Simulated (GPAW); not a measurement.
# CSO (R3m) in GPAW: dielectric tensor with PBEsol

Aim: the dielectric tensor of CSO with PBEsol.

Everything below comes from runs of GPAW 26.7.0. Logs are shortened: lines on timing, memory, paths and dates and some standing lists are left out, and cuts for length are marked. The log counts tension as positive stress, the text compression.

## (1) Starting point

It takes space group R3m (No. 160, trigonal). Conventional cell: a = 6.588 Å, b = 6.588 Å, c = 6.071 Å, α = 90.00°, β = 90.00°, γ = 120.00°. S (site symmetry 3m) is surrounded by 1 C at 1.56 Å. O (site symmetry 3m) is surrounded by 1 C at 1.18 Å. C (site symmetry 3m) is surrounded by 1 O at 1.18 Å.

The cell comes from a database or a generator and needn't be the stable form of this composition.

## (2) Dielectric tensor, PBEsol

Contents of run.py:

```python
import numpy as np
from ase import Atoms
from ase.dft.bandgap import bandgap
from ase.io import write
from gpaw import GPAW, PW, setup_paths
from gpaw.response.df import DielectricFunction

setup_paths.insert(0, '.')

atoms = Atoms(['S', 'O', 'C'],
              cell=[[3.2939890256, 1.9017854506, 2.0235195782],
                    [-3.2939890256, 1.9017854506, 2.0235195782],
                    [0.0, -3.8035709013, 2.0235195782]],
              scaled_positions=[[0.541004, 0.541004, 0.541004],
                                [0.991493, 0.991493, 0.991493],
                                [0.797703, 0.797703, 0.797703]],
              pbc=True)

calc = GPAW(mode=PW(600),
            xc='PBEsol',
            kpts={'size': (5, 5, 5), 'gamma': True},
            occupations={'name': 'fermi-dirac', 'width': 0.001},
            nbands=17,
            convergence={'density': 1e-06},
            maxiter=150,
            txt='gpaw.txt')
atoms.calc = calc
energy = atoms.get_potential_energy()
calc.write('gs.gpw')
write('result.traj', atoms)
print(f'Energy: {energy:.6f} eV')
print('Fermi level:', round(calc.get_fermi_level(), 4), 'eV')
print(f'Gap: {bandgap(calc)[0]:.4f} eV, direct: {bandgap(calc, direct=True)[0]:.4f} eV')

for size in [(9, 9, 9), (13, 13, 13)]:
    name = 'x'.join(str(n) for n in size)
    dense = calc.fixed_density(kpts={'size': size, 'gamma': True},
                               nbands=44, convergence={'bands': 38, 'eigenstates': 1e-7},
                               update_fermi_level=True, txt=f'dense-{name}.txt')
    dense.write(f'{name}.gpw', mode='all')
    df = DielectricFunction(f'{name}.gpw', frequencies=np.array([0.0]), hilbert=False, eta=0.001,
                            ecut=80, nbands=38, intraband=False, txt=f'df-{name}.txt')
    for xc in ['RPA', 'ALDA_X', 'LR0.1']:
        for direction in ['x', 'y', 'z', [0, 1, 1], [1, 0, 1], [1, 1, 0]]:
            e0, e = df.get_macroscopic_dielectric_constant(xc=xc, direction=direction)
            print(f'{name} {xc} {direction}: {e0:.4f} without, {e:.4f} with local fields')
```

Potentials or basis: PAW data sets generated in the run's folder for this functional, pw.

On the command line:

```console
$ gpaw-setup -f PBEsol C O S
$ OMP_NUM_THREADS=1 python run.py
```

gpaw.txt:

```text
__  _  _
 | _ |_)|_||  |
 |__||  | ||/\| - 26.7.0

Input parameters:
  mode=PW(ecut=600.0),
  convergence={'density': 1e-06},
  kpts=MonkhorstPack(size=(5, 5, 5), gamma=True),
  maxiter=150,
  nbands=17,
  occupations=Occupations(name='fermi-dirac', width=0.001),
  xc=XC(name='PBEsol')

Diagonalizing LCAO Hamiltonian
Converting LCAO to pw mode

       O

       C

       S

Atoms  # Å, Bohr magnetons
|   | symbol |         x |         y |        z |    initial magnetic moments |
|---|--------|-----------|-----------|----------|-----------------------------|
| 0 |      S |  0.000000 | -0.000000 | 3.284197 | ( 0.0000,  0.0000,  0.0000) |
| 1 |      O | -0.000000 | -0.000000 | 6.018916 | ( 0.0000,  0.0000,  0.0000) |
| 2 |      C | -0.000000 | -0.000000 | 4.842503 | ( 0.0000,  0.0000,  0.0000) |

Unit cell  # Å
| periodic |         x |         y |        z |  lengths |    angles |
|----------|-----------|-----------|----------|----------|-----------|
|      yes |  3.293989 |  1.901785 | 2.023520 | 4.308339 | 99.735955 |
|      yes | -3.293989 |  1.901785 | 2.023520 | 4.308339 | 99.735955 |
|      yes |  0.000000 | -3.803571 | 2.023520 | 4.308339 | 99.735955 |

Number of symmetries: 6
Symmetry operations  # r_c * U_cc + t_c -> r_c
|   | kind |            matrix            |
|---|------|------------------------------|
| 0 |  E   |  1, 0, 0,  0, 1, 0,  0, 0, 1 |
| 1 |  σ   |  1, 0, 0,  0, 0, 1,  0, 1, 0 |
| 2 |  σ   |  0, 1, 0,  1, 0, 0,  0, 0, 1 |
| 3 |  C3  |  0, 1, 0,  0, 0, 1,  1, 0, 0 |
| 4 |  C3  |  0, 0, 1,  1, 0, 0,  0, 1, 0 |
| 5 |  σ   |  0, 0, 1,  0, 1, 0,  1, 0, 0 |

BZ-sampling:
  Number of BZ points: 125
  Number of IBZ points: 19

  Monkhorst-Pack size: [5, 5, 5]
  Monkhorst-Pack shift: [0, 0, 0]

K-points  # in reciprocal-cell coordinates
|     |                                coordinates |     weight |
|-----|--------------------------------------------|------------|
|   0 | (  0.00000000,   0.00000000,   0.00000000) | 0.00800000 |
|   1 | (  0.20000000,   0.00000000,  -0.20000000) | 0.04800000 |
|   2 | (  0.20000000,   0.00000000,   0.00000000) | 0.04800000 |
|   3 | (  0.20000000,   0.20000000,  -0.20000000) | 0.04800000 |
|   4 | (  0.20000000,   0.20000000,   0.00000000) | 0.04800000 |
|   5 | (  0.20000000,   0.20000000,   0.20000000) | 0.01600000 |
|   6 | (  0.40000000,  -0.20000000,  -0.20000000) | 0.04800000 |
|   7 | (  0.40000000,   0.00000000,  -0.40000000) | 0.04800000 |
|   8 | (  0.40000000,   0.00000000,  -0.20000000) | 0.09600000 |
|   9 | (  0.40000000,   0.00000000,   0.00000000) | 0.04800000 |
| ... |                                            |            |
|  18 | (  0.40000000,   0.40000000,   0.40000000) | 0.01600000 |

Plane wave coefficients: 2555
Cutoff: 600.0 eV

Spin-components: 1 (collinear spins)
Bands:           17
Projectors:      15
Spin-degeneracy: 2
Datatype:        complex128

Parallelization:
  kpt:    1
  domain: 1
  band:   1

Density:
  Valence electrons: 16.0
  Components: 1
  Grid points: [25 25 25]
  Charge: 0.0  # |e|

Potential:
  Grid points: [25 25 25]

species:
  S:
    name:    Sulfur
    Z:       16.0
    valence: 6
    core:    10
    charge:  0.0  # [|e|]
    compensation charges:
      type: gauss
      rc: 0.24  # [Å]
      lmax: 2
    cutoffs:
      filter: 1.77  # [Å]
      core: 1.66  # [Å]
    projectors
    | kind |    occ | energy [eV] | rcut [Å] |
    |------|--------|-------------|----------|
    |   3s |  2.000 |     -17.192 |    0.974 |
    |   3p |  4.000 |      -6.978 |    0.979 |
    |    s |        |      10.020 |    0.974 |
    |    p |        |      20.234 |    0.979 |
    |    d |        |       0.000 |    0.900 |

    Using partial waves for S as LCAO basis

  O:
    name:    Oxygen
    Z:       8.0
    valence: 6
    core:    2
    charge:  0.0  # [|e|]
    compensation charges:
      type: gauss
      rc: 0.21  # [Å]
      lmax: 2
    cutoffs:
      filter: 1.17  # [Å]
      core: 0.83  # [Å]
    projectors
    | kind |    occ | energy [eV] | rcut [Å] |
    |------|--------|-------------|----------|
    |   2s |  2.000 |     -23.808 |    0.688 |
    |   2p |  4.000 |      -8.972 |    0.598 |
    |    s |        |       3.404 |    0.688 |
    |    p |        |      18.239 |    0.598 |
    |    d |        |       0.000 |    0.619 |

    Using partial waves for O as LCAO basis

  C:
    name:    Carbon
    Z:       6.0
    valence: 4
    core:    2
    charge:  0.0  # [|e|]
    compensation charges:
      type: gauss
      rc: 0.20  # [Å]
      lmax: 2
    cutoffs:
      filter: 1.14  # [Å]
      core: 1.14  # [Å]
    projectors
    | kind |    occ | energy [eV] | rcut [Å] |
    |------|--------|-------------|----------|
    |   2s |  2.000 |     -13.648 |    0.635 |
    |   2p |  2.000 |      -5.232 |    0.635 |
    |    s |        |      13.563 |    0.635 |
    |    p |        |      21.979 |    0.635 |
    |    d |        |       0.000 |    0.635 |

    Using partial waves for C as LCAO basis

Reference energy: -13897.128231  # eV

eigensolver:
  PPCG
  Converge bands: occupied
  niter=2

density mixing:
  MSR1-Mixer
  Pratt-step length: 0.05
  Maximum mixing coefficient: 0.75
  Old densities: 10
  SVD Regularization: 0.005
  Good broyden scale: 1.0
  Trust region scale: 1.0
  Backstep threshold: 4.0
  History deletion threshold: 6.0
  Fourier metric: weight=20.0, sigma=0.015

occupation numbers:
  Fermi-Dirac:
    width: 0.0010  # eV

poisson solver:
  ecut: 4800.0  # eV

xc functional:
  name: PBEsol with 2 nearest neighbor stencil

convergence criteria:
- Maximum integral of absolute [dens]ity change: 1e-06 electrons / valence electron
- Maximum [total energy] change in last 3 cyles: 0.0005 eV / valence electron
- Maximum integral of absolute [eigenst]ate change: 4e-08 eV^2 / valence electron
maximum number of iterations: 150

SCF iterations
|iter     | |      energy | eigst |  dens |
|---------|-|-------------|-------|-------|
|iter:   1| |  -21.757574 | +0.51 |       |
|iter:   2| |  -21.490663 | -1.62 | -0.92 |
|iter:   3| |  -20.741080 | -1.51 | -0.98 |
|iter:   4| |  -20.725723 | -2.55 | -1.46 |
|iter:   5| |  -20.720679 | -3.10 | -1.79 |
|iter:   6| |  -20.720219c| -3.81 | -2.29 |
|iter:   7| |  -20.720149c| -5.07 | -2.81 |
|iter:   8| |  -20.720161c| -5.84 | -3.20 |
|iter:   9| |  -20.720161c| -7.24 | -3.91 |
|iter:  10| |  -20.720161c| -8.23c| -4.48 |
|iter:  11| |  -20.720161c| -8.69c| -5.17 |
|iter:  12| |  -20.720161c| -9.51c| -6.03c|

Converged in 12 steps
Energy contributions relative to reference atoms: (reference = -13897.128231)

Energy contributions:
  Kinetic:          22.361808
  Coulomb:         -25.404108
  Zero:              0.234026
  External:          0.000000
  Xc:              -17.911887
  Entropy:          -0.000000
  Spinorbit:         0.000000
  ----------------------------
  Free energy:     -20.720161
  Extrapolated:    -20.720161

dipole moment: (0.000000, -0.000000, 17.557082)  # |e|*Ang

Fermi level: -0.202
Eigenvalues  # (at kpt = [0.000, 0.000, 0.000])
| band index |      eig [eV] | occ [0-2] |
|------------|---------------|-----------|
|          0 |       -23.221 |     2.000 |
|          1 |       -15.554 |     2.000 |
|          2 |        -8.601 |     2.000 |
|          3 |        -6.331 |     2.000 |
|          4 |        -6.331 |     2.000 |
|          5 |        -6.235 |     2.000 |
[... 9 lines left out ...]
|         15 |        10.949 |     0.000 |
|         16 |        12.863 |     0.000 |

Gap: 4.950 eV
Transition (v -> c):
  (s=0, k=9, n=7, [0.40, 0.00, 0.00]) -> (s=0, k=1, n=8, [0.20, 0.00, -0.20])
Direct/indirect transitions are different
Direct gap: 5.074 eV
Transition at: (s=0, k=9, n=7, [0.40, 0.00, 0.00])
# Writing to gs.gpw (mode='')
```

stdout:

```text
Energy: -20.720161 eV
Fermi level: -0.2019 eV
Gap: 4.9496 eV, direct: 5.0740 eV
9x9x9 RPA x: 2.0968 without, 1.7665 with local fields
9x9x9 RPA y: 2.0968 without, 1.7665 with local fields
[... 23 lines left out ...]
13x13x13 ALDA_X y: 2.0968 without, 1.8434 with local fields
13x13x13 ALDA_X z: 4.7621 without, 2.7603 with local fields
13x13x13 ALDA_X [0, 1, 1]: 3.4295 without, 2.3018 with local fields
13x13x13 ALDA_X [1, 0, 1]: 3.4295 without, 2.3018 with local fields
13x13x13 ALDA_X [1, 1, 0]: 2.0968 without, 1.8434 with local fields
13x13x13 LR0.1 x: 2.0968 without, 1.7726 with local fields
13x13x13 LR0.1 y: 2.0968 without, 1.7726 with local fields
13x13x13 LR0.1 z: 4.7621 without, 2.6353 with local fields
13x13x13 LR0.1 [0, 1, 1]: 3.4295 without, 2.2025 with local fields
13x13x13 LR0.1 [1, 0, 1]: 3.4295 without, 2.2025 with local fields
13x13x13 LR0.1 [1, 1, 0]: 2.0968 without, 1.7726 with local fields
```

df-9x9x9.txt:

```text
FrequencyGridDescriptor(from 0.000 to 0.000 eV, 1 points)
FrequencyGridDescriptor(from 0.000 to 0.000 eV, 1 points)

Calculating chi0 body with:
    Ground state adapter containing:
    Number of spins: 1
    Number of kpoints: 729
    Number of irreducible kpoints: 85
    Number of completely occupied states: 8
    Number of partially occupied states: 8

[... 160 lines left out ...]
      (4,1)   0.00000000  0.00000000  yes
      (4,2)   0.00000000  0.00000000  yes
      (4,3)   0.00000000  0.00000000  yes
      (4,4)   0.00000000  0.00000000  yes
      In total: 0.9999998763513543 of the surface norm square is covered on average
      In total: 0.9999998763513543 of the surface norm square could be covered on average
[... 221 lines left out ...]
Finished calculating f(G)
Calculating LR kernel with alpha = 0.1
Calculating LR kernel with alpha = 0.1
Calculating LR kernel with alpha = 0.1
Calculating LR kernel with alpha = 0.1
Calculating LR kernel with alpha = 0.1
Calculating LR kernel with alpha = 0.1
```

Run time: 9.7 min. Hardware: 1 thread of Arm Neoverse V2, shared host; peak memory 1.6 GiB.

Results:

| Item | Value |
| --- | --- |
| Free energy | -20.7202 eV |
| Band gap on the k mesh | 4.95 eV, indirect (least direct gap 5.07 eV) |
| Electronic dielectric tensor (diagonal) | 1.77, 1.77, 2.61 |

Electronic dielectric tensor:
```
1.77 0.00 0.00
0.00 1.77 0.00
0.00 0.00 2.61
```

Caveat: the long-wavelength limit can be off by a per cent or two; an odd mesh through Γ misses points on the zone boundary, where band edges often lie.
